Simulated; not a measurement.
# ZnSe: a listed cell, distorted in several ways

A set of self-consistent runs on ZnSe under moves of single atoms, random distortions, distortions that keep the symmetry, other functionals, to map its energy surface near the listed cell.

Program: an electronic-structure code. Level of theory: DFT PBEsol, scalar-relativistic, plane waves, PAW. These are calculated values, not measurements.

1 further run of the same task is left out (set aside as unsound or not needed).

### 1 The system as given

It takes space group F-43m (No. 216, cubic). Conventional cell: a = 5.668 Å, b = 5.668 Å, c = 5.668 Å, α = 90.00°, β = 90.00°, γ = 90.00°. Zn (site symmetry -43m) is surrounded by 4 Se at 2.45 Å. Se (site symmetry -43m) has 4 Zn at 2.45 Å as nearest neighbours.

Structure file:

```xyz
2
Lattice="0.0000 2.8338 2.8338 2.8338 0.0000 2.8338 2.8338 2.8338 0.0000" Properties=species:S:1:pos:R:3 pbc="T T T"
Zn    0.0000    0.0000    0.0000
Se    4.2507    4.2507    4.2507
```

The structure comes from the Crystallography Open Database.

### 2 Functional and cell changed: PBE

Against the listed cell: strain xx, yy, zz, yz, xz, xy = +3.9, +3.9, +3.9, +0.0, +0.0, +0.0 %.

Contents of input.yaml:

```yaml
crystal:
  lattice:
    - [0.0, 2.94516834, 2.94516834]
    - [2.94516834, 0.0, 2.94516834]
    - [2.94516834, 2.94516834, 0.0]
  atoms:
    - { symbol: Zn, position: [0.0, 0.0, 0.0] }
    - { symbol: Se, position: [0.75, 0.75, 0.75] }
basis:
  ecutwfc: 420
kpoints:
  mp_grid: { grid: [8, 8, 8] }
hamiltonian:
  xc: pbe
scf:
  occupations: { method: gaussian, width: 0.02 }
output:
  forces: true
  stress: true
  eigenvalues: true
```

Started as:

```sh
> dft run input.yaml --threads 1 --pin off --max-ram 1331MiB --backend cpu --events-out ev --progress --plain --runs-dir out
```

Log, cut to the lines that bear on the results:

```text
Warning: RAYON_NUM_THREADS=1 ignored (pool sized by the plan → 1); use --threads N
[...]
Pseudopotentials: kind: paw
Pseudopotential: Zn, paw, valence charge 12, recommended cutoff 420 eV (normal), Zn.paw
Pseudopotential: Se, paw, valence charge 16, recommended cutoff 420 eV (normal), Se.paw
Functional definition: PBE
[...]
Crystal: 2 atoms, lattice volume = 51.093 Å³
Basis set: ecut = 420 eV, 965 PW (Γ), exchange–correlation on 60×60×60 points (8 copies of the dense FFT grid, shifted against one another)
Bands: 18, of which v1, the nominal top of the filled ones, is band 14 counted from 1 (13 counted from 0)
Symmetry: 24 space group operations
Space group: F-43m (ITA 216), of the structure as read, at distance tolerance 3.7e-5 Å
k-points: 29 of 512 (time reversal used)
[...]
SCF iter   1: F=—  HF=-8789.485166 eV  |F-HF|=—  |Δ(HF+E_count)|=         —  Δρ=8.92e-4  dr2=7.41e-4  ethr=1.77e-3  ⟨swp⟩=6.0  Hψ=2642  notcnv=0
[...]
SCF iter   6: F=-8789.485003 eV  HF=-8789.485003 eV  |F-HF|=1.14e-8  |Δ(HF+E_count)|=   3.90e-7  Δρ=2.90e-6  dr2=3.13e-9  ethr=2.76e-10  ⟨swp⟩=2.9  Hψ=1944  notcnv=0
[...]
SCF converged after 6 iterations
Free energy (F): -8789.485003 eV
[...]
E sigma→0 (E₀):  -8789.485003 eV
Fermi energy:    5.716498 eV
[...]
--- Forces (eV/Å), atoms counted from 1 ---
  atom   1  Zn    -0.00000000     0.00000000     0.00000000
  atom   2  Se     0.00000000     0.00000000     0.00000000
[...]
--- Stress (GPa, compression-positive) ---
       -3.827676      -0.000000      -0.000000
       -0.000000      -3.827676       0.000000
       -0.000000       0.000000      -3.827676
  P = ⅓ Tr σ = -3.8277 GPa (-38.277 kbar)
--- Band table (eV; the first three rows and the last of 29) ---
  k-point 0: bands = ["-41.3475", "-41.3475", "-41.3475", "-41.3448", "-41.3448", "-7.2950", "-0.8987", "-0.8987", "-0.8987", "-0.6245", "-0.6245", "5.2929", "5.2929", "5.2929", "6.1395", "11.1156", "11.1156", "11.1156"]
[...]
```

Wall time 4.9 s (1 thread of an x86-64 CPU, shared host); peak memory 0.35 GiB.

### 3 Changed: mp_grid.grid [6, 6, 6], pseudopotentials.kind nc, mixing.algorithm anderson, mixing.beta 0.1, mixing.ndim 4, ecutwfc left out

Contents of input.yaml:

```yaml
crystal:
  lattice:
    - [0.0, 2.94516834, 2.94516834]
    - [2.94516834, 0.0, 2.94516834]
    - [2.94516834, 2.94516834, 0.0]
  atoms:
    - { symbol: Zn, position: [0.0, 0.0, 0.0] }
    - { symbol: Se, position: [0.75, 0.75, 0.75] }
kpoints:
  mp_grid: { grid: [6, 6, 6] }
hamiltonian:
  xc: pbe
  pseudopotentials: { kind: nc }
scf:
  occupations: { method: gaussian, width: 0.02 }
  mixing: { algorithm: anderson, beta: 0.1, ndim: 4 }
output:
  forces: true
  eigenvalues: true
  stress: true
```

Started as:

```sh
> dft run input.yaml --threads 1 --pin off --max-ram 1331MiB --backend cpu --events-out ev --progress --plain --runs-dir out
```

Log, cut to the lines that bear on the results:

```text
Warning: RAYON_NUM_THREADS=1 ignored (pool sized by the plan → 1); use --threads N
[...]
Pseudopotentials: kind: nc
Pseudopotential: Zn, nc, valence charge 20, recommended cutoff 1142.878222 eV (normal), Zn.nc.paw
Pseudopotential: Se, nc, valence charge 16, recommended cutoff 1170.089609 eV (normal), Se.nc.paw
[... 1 set-up line as earlier in the session ...]
[...]
Crystal: 2 atoms, lattice volume = 51.093 Å³
Basis set: ecut = 1170.089609 eV, 4645 PW (Γ), exchange–correlation on 96×96×96 points (8 copies of the dense FFT grid, shifted against one another)
Bands: 22, of which v1, the nominal top of the filled ones, is band 18 counted from 1 (17 counted from 0)
[... 2 set-up lines as earlier in the session ...]
k-points: 16 of 216 (time reversal used)
[...]
SCF iter   1: F=—  HF=-8989.166154 eV  |F-HF|=—  |Δ(HF+E_count)|=         —  Δρ=9.04e-2  dr2=3.39e0  ethr=3.10e-3  ⟨swp⟩=6.3  Hψ=1696  notcnv=0
[...]
SCF iter  22: F=-8987.906187 eV  HF=-8987.906187 eV  |F-HF|=3.37e-8  |Δ(HF+E_count)|=  3.73e-10  Δρ=1.80e-5  dr2=8.21e-8  ethr=2.78e-10  ⟨swp⟩=4.1  Hψ=1152  notcnv=0
[...]
SCF converged after 22 iterations
Stability not checked: this state was not tested for a lower state beside it, because the mixer in use, unlike msr1, does not test its closes by its own steps (another_mixer; see scf.mixing.algorithm and scf.lower_state_search)
Free energy (F): -8987.906187 eV
[...]
E sigma→0 (E₀):  -8987.906187 eV
Fermi energy:    7.149490 eV
[...]
--- Forces (eV/Å), atoms counted from 1 ---
  atom   1  Zn    -0.00000000    -0.00000000    -0.00000000
  atom   2  Se     0.00000000    -0.00000000    -0.00000000
[...]
--- Stress (GPa, compression-positive) ---
       -3.828681      -0.000000      -0.000000
        0.000000      -3.828681       0.000000
       -0.000000       0.000000      -3.828681
  P = ⅓ Tr σ = -3.8287 GPa (-38.287 kbar)
--- Band table (eV; the first three rows and the last of 16) ---
[... band rows left out ...]
[...]
```

Wall time 21 s (1 thread of an x86-64 CPU, shared host); peak memory 0.34 GiB.

```csv
run,ending,energy change,pressure (GPa),gap (eV),force (eV/Å),cycles,time
step 2,converged,-,-3.8,0.85,0.00,6,4.9 s
variant,converged,not comparable,-3.8,0.85,0.00,22,21 s
```

After a change of potentials the difference of the totals has no physical meaning; pressure, gap, moments and forces, where computed, barely move. Cost: 22 SCF cycles against 6, 21 s against 4.9 s.

### 4 A single atom displaced

The change: atom 1 (Zn) moved by 0.15 Å.

Contents of input.yaml:

```yaml
crystal:
  lattice:
    - [0.0, 2.8338, 2.8338]
    - [2.8338, 0.0, 2.8338]
    - [2.8338, 2.8338, 0.0]
  atoms:
    - { symbol: Zn, position: [0.025259369, -0.017951161, -0.033777966] }
    - { symbol: Se, position: [0.75, 0.75, 0.75] }
basis:
  ecutwfc: 420
kpoints:
  mp_grid: { grid: [8, 8, 8] }
hamiltonian:
  xc: pbesol
scf:
  occupations: { method: gaussian, width: 0.02 }
output:
  forces: true
  stress: true
  eigenvalues: true
```

Started as:

```sh
> dft run input.yaml --threads 1 --pin off --max-ram 1331MiB --backend cpu --events-out ev --progress --plain --runs-dir out
```

Log, cut to the lines that bear on the results:

```text
Warning: RAYON_NUM_THREADS=1 ignored (pool sized by the plan → 1); use --threads N
[...]
[... 3 set-up lines as earlier in the session ...]
Functional definition: PBEsol
[...]
Crystal: 2 atoms, lattice volume = 45.513 Å³
Basis set: ecut = 420 eV, 893 PW (Γ), exchange–correlation on 54×54×54 points (8 copies of the dense FFT grid, shifted against one another)
Bands: 18, of which v1, the nominal top of the filled ones, is band 14 counted from 1 (13 counted from 0)
Symmetry: 1 space group operations
Space group: P1 (ITA 1), of the structure as read, at distance tolerance 3.6e-5 Å
k-points: 260 of 512 (time reversal used)
[...]
SCF iter   1: F=—  HF=-8706.394973 eV  |F-HF|=—  |Δ(HF+E_count)|=         —  Δρ=3.85e-3  dr2=6.78e-3  ethr=1.77e-3  ⟨swp⟩=6.0  Hψ=24381  notcnv=0
[...]
SCF iter   6: F=-8706.392564 eV  HF=-8706.392564 eV  |F-HF|=2.34e-8  |Δ(HF+E_count)|=   7.15e-7  Δρ=8.33e-6  dr2=2.11e-8  ethr=3.57e-10  ⟨swp⟩=3.2  Hψ=18333  notcnv=0
[...]
SCF converged after 6 iterations
Free energy (F): -8706.392564 eV
[...]
E sigma→0 (E₀):  -8706.392564 eV
Fermi energy:    7.303629 eV
[...]
--- Forces (eV/Å), atoms counted from 1 ---
  atom   1  Zn     0.77317894     0.07914854    -0.04930739
  atom   2  Se    -0.77318006    -0.07915022     0.04930947
[...]
--- Stress (GPa, compression-positive) ---
       -0.894687      -0.165286       0.264155
       -0.165286      -0.376795       2.631585
        0.264155       2.631585      -0.372436
  P = ⅓ Tr σ = -0.5480 GPa (-5.480 kbar)
--- Band table (eV; the first three rows and the last of 260) ---
  k-point 0: bands = ["-40.2721", "-40.2717", "-40.2551", "-40.2468", "-40.2438", "-6.6600", "-0.0278", "0.0501", "0.1407", "0.4248", "0.4315", "6.4388", "6.6638", "6.7792", "7.8280", "12.3405", "12.3819", "12.5625"]
[...]
```

Wall time 32 s (1 thread of an x86-64 CPU, shared host); peak memory 0.52 GiB.

### 5 Random moves and strain, cell strained

Against the listed cell: strain xx, yy, zz, yz, xz, xy = -3.8, -3.3, -0.5, +0.5, -2.0, -0.8 %; atoms moved by 0.10 Å root mean square, at most 0.10 Å.

Contents of input.yaml:

```yaml
crystal:
  lattice:
    - [-0.07707936, 2.755643796, 2.833885014]
    - [2.671819992, -0.00680112, 2.763606774]
    - [2.705768916, 2.71931448, -0.040750044]
  atoms:
    - { symbol: Zn, position: [0.0213194297, -0.0008839721, 0.0068300515] }
    - { symbol: Se, position: [0.7286805703, 0.7508839721, 0.7431699485] }
basis:
  ecutwfc: 420
kpoints:
  mp_grid: { grid: [8, 8, 8] }
hamiltonian:
  xc: pbesol
scf:
  occupations: { method: gaussian, width: 0.02 }
output:
  forces: true
  stress: true
  eigenvalues: true
```

Started as:

```sh
> dft run input.yaml --threads 1 --pin off --max-ram 1331MiB --backend cpu --events-out ev --progress --plain --runs-dir out
```

Log, cut to the lines that bear on the results:

```text
Warning: RAYON_NUM_THREADS=1 ignored (pool sized by the plan → 1); use --threads N
[...]
[... 4 set-up lines as earlier in the session ...]
[...]
Crystal: 2 atoms, lattice volume = 42.127 Å³
Basis set: ecut = 420 eV, 841 PW (Γ), exchange–correlation on 54×54×54 points (8 copies of the dense FFT grid, shifted against one another)
Bands: 18, of which v1, the nominal top of the filled ones, is band 14 counted from 1 (13 counted from 0)
[... 1 set-up line as earlier in the session ...]
Space group: P1 (ITA 1), of the structure as read, at distance tolerance 3.5e-5 Å
k-points: 260 of 512 (time reversal used)
[...]
SCF iter   1: F=—  HF=-8706.339923 eV  |F-HF|=—  |Δ(HF+E_count)|=         —  Δρ=4.01e-3  dr2=6.07e-3  ethr=1.77e-3  ⟨swp⟩=6.0  Hψ=24958  notcnv=0
[...]
SCF iter   6: F=-8706.337613 eV  HF=-8706.337613 eV  |F-HF|=1.18e-8  |Δ(HF+E_count)|=   3.66e-7  Δρ=1.05e-5  dr2=3.06e-8  ethr=3.57e-10  ⟨swp⟩=3.6  Hψ=21909  notcnv=0
[...]
SCF converged after 6 iterations
Free energy (F): -8706.337613 eV
[...]
E sigma→0 (E₀):  -8706.337613 eV
Fermi energy:    8.591768 eV
[...]
--- Forces (eV/Å), atoms counted from 1 ---
  atom   1  Zn    -0.01958127    -0.65623487    -0.59698519
  atom   2  Se     0.01958684     0.65623772     0.59698675
[...]
--- Stress (GPa, compression-positive) ---
        5.410365      -1.992722      -1.349779
       -1.992722       4.700265      -0.910505
       -1.349779      -0.910505       3.922102
  P = ⅓ Tr σ = 4.6776 GPa (46.776 kbar)
--- Band table (eV; the first three rows and the last of 260) ---
  k-point 0: bands = ["-39.3341", "-39.3302", "-39.3078", "-39.2957", "-39.2934", "-6.0644", "0.7564", "0.8298", "0.9884", "1.2913", "1.3000", "7.4008", "7.7665", "8.0010", "9.1825", "13.3721", "13.5622", "13.7501"]
[...]
```

It took 32 s on 1 thread of an x86-64 CPU, shared host; peak memory 0.52 GiB.

### 6 A distortion that keeps the symmetry

The change: strain xx, yy, zz, yz, xz, xy = -3.5, -3.5, -3.5, +0.0, +0.0, +0.0 %.

Contents of input.yaml:

```yaml
crystal:
  lattice:
    - [0.0, 2.735438802, 2.735438802]
    - [2.735438802, 0.0, 2.735438802]
    - [2.735438802, 2.735438802, 0.0]
  atoms:
    - { symbol: Zn, position: [0.0, 0.0, 0.0] }
    - { symbol: Se, position: [0.75, 0.75, 0.75] }
basis:
  ecutwfc: 420
kpoints:
  mp_grid: { grid: [8, 8, 8] }
hamiltonian:
  xc: pbesol
scf:
  occupations: { method: gaussian, width: 0.02 }
output:
  forces: true
  stress: true
  eigenvalues: true
```

Started as:

```sh
> dft run input.yaml --threads 1 --pin off --max-ram 1331MiB --backend cpu --events-out ev --progress --plain --runs-dir out
```

Log, cut to the lines that bear on the results:

```text
Warning: RAYON_NUM_THREADS=1 ignored (pool sized by the plan → 1); use --threads N
[...]
[... 4 set-up lines as earlier in the session ...]
[...]
Crystal: 2 atoms, lattice volume = 40.937 Å³
Basis set: ecut = 420 eV, 821 PW (Γ), exchange–correlation on 54×54×54 points (8 copies of the dense FFT grid, shifted against one another)
Bands: 18, of which v1, the nominal top of the filled ones, is band 14 counted from 1 (13 counted from 0)
[... 1 set-up line as earlier in the session ...]
Space group: F-43m (ITA 216), of the structure as read, at distance tolerance 3.4e-5 Å
k-points: 29 of 512 (time reversal used)
[...]
SCF iter   1: F=—  HF=-8706.381308 eV  |F-HF|=—  |Δ(HF+E_count)|=         —  Δρ=4.18e-3  dr2=6.13e-3  ethr=1.77e-3  ⟨swp⟩=5.9  Hψ=2783  notcnv=0
[...]
SCF iter   6: F=-8706.378881 eV  HF=-8706.378881 eV  |F-HF|=9.70e-9  |Δ(HF+E_count)|=   3.01e-7  Δρ=1.10e-5  dr2=2.68e-8  ethr=3.57e-10  ⟨swp⟩=3.9  Hψ=2344  notcnv=0
[...]
SCF converged after 6 iterations
Free energy (F): -8706.378881 eV
[...]
E sigma→0 (E₀):  -8706.378881 eV
Fermi energy:    8.989267 eV
[...]
--- Forces (eV/Å), atoms counted from 1 ---
  atom   1  Zn    -0.00000000     0.00000000     0.00000000
  atom   2  Se     0.00000000    -0.00000000    -0.00000000
[...]
--- Stress (GPa, compression-positive) ---
        6.991269       0.000000      -0.000000
        0.000000       6.991269       0.000000
       -0.000000       0.000000       6.991269
  P = ⅓ Tr σ = 6.9913 GPa (69.913 kbar)
--- Band table (eV; the first three rows and the last of 29) ---
  k-point 0: bands = ["-38.9669", "-38.9669", "-38.9669", "-38.9602", "-38.9602", "-5.8443", "1.1876", "1.1876", "1.1876", "1.6637", "1.6637", "8.1896", "8.1896", "8.1896", "9.7886", "13.8809", "13.8809", "13.8809"]
[...]
```

Run time: 4.3 s. Hardware: 1 thread of an x86-64 CPU, shared host; peak memory 0.34 GiB.

### 7 A distortion that keeps the symmetry

What differs from the listed cell: strain xx, yy, zz, yz, xz, xy = +1.1, +1.1, +1.1, +0.0, +0.0, +0.0 %.

input.yaml, as its differences from that of step 6:

```diff
@@ -2,5 +2,5 @@
   lattice:
-    - [0.0, 2.735438802, 2.735438802]
-    - [2.735438802, 0.0, 2.735438802]
-    - [2.735438802, 2.735438802, 0.0]
+    - [0.0, 2.864603406, 2.864603406]
+    - [2.864603406, 0.0, 2.864603406]
+    - [2.864603406, 2.864603406, 0.0]
   atoms:
@@ -20 +20,2 @@
   eigenvalues: true
+  populations: true
```

Started as:

```sh
> dft run input.yaml --threads 1 --pin off --max-ram 1331MiB --backend cpu --events-out ev --progress --plain --runs-dir out
```

Log, cut to the lines that bear on the results:

```text
Warning: RAYON_NUM_THREADS=1 ignored (pool sized by the plan → 1); use --threads N
[...]
[... 4 set-up lines as earlier in the session ...]
[...]
Crystal: 2 atoms, lattice volume = 47.014 Å³
Basis set: ecut = 420 eV, 941 PW (Γ), exchange–correlation on 60×60×60 points (8 copies of the dense FFT grid, shifted against one another)
Bands: 18, of which v1, the nominal top of the filled ones, is band 14 counted from 1 (13 counted from 0)
[... 1 set-up line as earlier in the session ...]
Space group: F-43m (ITA 216), of the structure as read, at distance tolerance 3.6e-5 Å
k-points: 29 of 512 (time reversal used)
[...]
SCF converged after 6 iterations
Free energy (F): -8706.432249 eV
[...]
E sigma→0 (E₀):  -8706.432249 eV
Fermi energy:    6.732497 eV
[...]
--- Forces (eV/Å), atoms counted from 1 ---
  atom   1  Zn    -0.00000000     0.00000000     0.00000000
  atom   2  Se     0.00000000    -0.00000000     0.00000000
[...]
--- Stress (GPa, compression-positive) ---
       -2.936367       0.000000       0.000000
       -0.000000      -2.936367       0.000000
        0.000000       0.000000      -2.936367
  P = ⅓ Tr σ = -2.9364 GPa (-29.364 kbar)
--- Band table (eV; the first three rows and the last of 29) ---
  k-point 0: bands = ["-40.6358", "-40.6358", "-40.6358", "-40.6319", "-40.6319", "-6.8730", "-0.2324", "-0.2324", "-0.2324", "0.1101", "0.1101", "6.2111", "6.2111", "6.2111", "7.2535", "11.9648", "11.9648", "11.9648"]
[...]
--- Löwdin populations: 2 sites ---
  site symbol       q [e]
     0     Zn     10.7808
     1     Se     17.0203
  spilling = 0.007106 (of n_electrons = 28.000000)
```

It took 5.3 s on 1 thread of an x86-64 CPU, shared host; peak memory 0.35 GiB.

Site by site:

```csv
atom,Löwdin electrons
Zn1,10.78
Se2,17.02
```

The Löwdin counts miss 0.20 of the 28 electrons, which the atomic orbitals do not span, so they are no charges.

### 8 One atom moved

Against the listed cell: atom 1 (Zn) moved by 0.38 Å.

Contents of input.yaml:

```yaml
crystal:
  lattice:
    - [0.0, 2.8338, 2.8338]
    - [2.8338, 0.0, 2.8338]
    - [2.8338, 2.8338, 0.0]
  atoms:
    - { symbol: Zn, position: [-0.0407385842, 0.0309707813, 0.0910385348] }
    - { symbol: Se, position: [0.75, 0.75, 0.75] }
basis:
  ecutwfc: 420
kpoints:
  mp_grid: { grid: [8, 8, 8] }
hamiltonian:
  xc: pbesol
scf:
  occupations: { method: gaussian, width: 0.02 }
output:
  forces: true
  stress: true
  eigenvalues: true
  populations: true
```

Started as:

```sh
> dft run input.yaml --threads 1 --pin off --max-ram 1331MiB --backend cpu --events-out ev --progress --plain --runs-dir out
```

Log, cut to the lines that bear on the results:

```text
Warning: RAYON_NUM_THREADS=1 ignored (pool sized by the plan → 1); use --threads N
[...]
[... 4 set-up lines as earlier in the session ...]
[...]
Crystal: 2 atoms, lattice volume = 45.513 Å³
Basis set: ecut = 420 eV, 893 PW (Γ), exchange–correlation on 54×54×54 points (8 copies of the dense FFT grid, shifted against one another)
Bands: 18, of which v1, the nominal top of the filled ones, is band 14 counted from 1 (13 counted from 0)
[... 2 set-up lines as earlier in the session ...]
k-points: 260 of 512 (time reversal used)
[...]
SCF converged after 6 iterations
Free energy (F): -8706.030881 eV
[...]
E sigma→0 (E₀):  -8706.030881 eV
Fermi energy:    7.358237 eV
[...]
--- Forces (eV/Å), atoms counted from 1 ---
  atom   1  Zn    -1.97064206    -1.28540646     1.27886383
  atom   2  Se     1.97064819     1.28539883    -1.27884938
[...]
--- Stress (GPa, compression-positive) ---
        0.939987       3.827286      -4.235858
        3.827285       3.485565      -7.543382
       -4.235858      -7.543382       4.376322
  P = ⅓ Tr σ = 2.9340 GPa (29.340 kbar)
--- Band table (eV; the first three rows and the last of 260) ---
  k-point 0: bands = ["-40.2801", "-40.2686", "-40.2403", "-40.2091", "-40.2065", "-6.7742", "-0.3406", "-0.1443", "0.0430", "0.2307", "0.2650", "5.9886", "6.7754", "6.8279", "7.8886", "12.2635", "12.4950", "13.0650"]
[...]
--- Löwdin populations: 2 sites ---
  site symbol       q [e]
     0     Zn     10.7577
     1     Se     17.0442
  spilling = 0.007074 (of n_electrons = 28.000000)
```

Run time: 39 s. Hardware: 1 thread of an x86-64 CPU, shared host; peak memory 0.51 GiB.

Site by site:

```csv
atom,Löwdin electrons
Zn1,10.76
Se2,17.04
```

The Löwdin counts miss 0.20 of the 28 electrons, which the atomic orbitals do not span, so they are no charges.

### 9 Summary of results

| step | case | energy (meV/atom) | pressure (GPa) | largest force (eV/Å) | gap on the mesh (eV) |
| --- | --- | --- | --- | --- | --- |
| 2 | functional and cell changed: PBE | n/a | -3.8 | 0.00 | 0.85 |
| 4 | a single atom displaced | +0.0 | -0.5 | 0.78 | 1.05 |
| 5 | random moves and strain, cell strained | +27.5 | 4.7 | 0.89 | 1.18 |
| 6 | a distortion that keeps the symmetry | +6.8 | 7.0 | 0.00 | 1.60 |
| 7 | a distortion that keeps the symmetry | -19.8 | -2.9 | 0.00 | 1.04 |
| 8 | one atom moved | +180.8 | 2.9 | 2.68 | 1.06 |

Energies are counted from step 4, with the smearing taken to zero. Other atoms or functionals have another zero of energy (n/a). 

**Reading.** Among the distorted cells of the listed formula and level the largest force, 2.68 eV/Å, comes in step 8, shared by 2 atoms. Among the distorted cells of the listed formula and level the gap runs from 1.04 eV to 1.60 eV.

The gaps are Kohn-Sham values of a semilocal functional, not quasiparticle or optical gaps. Such gaps usually fall short of the measured ones.
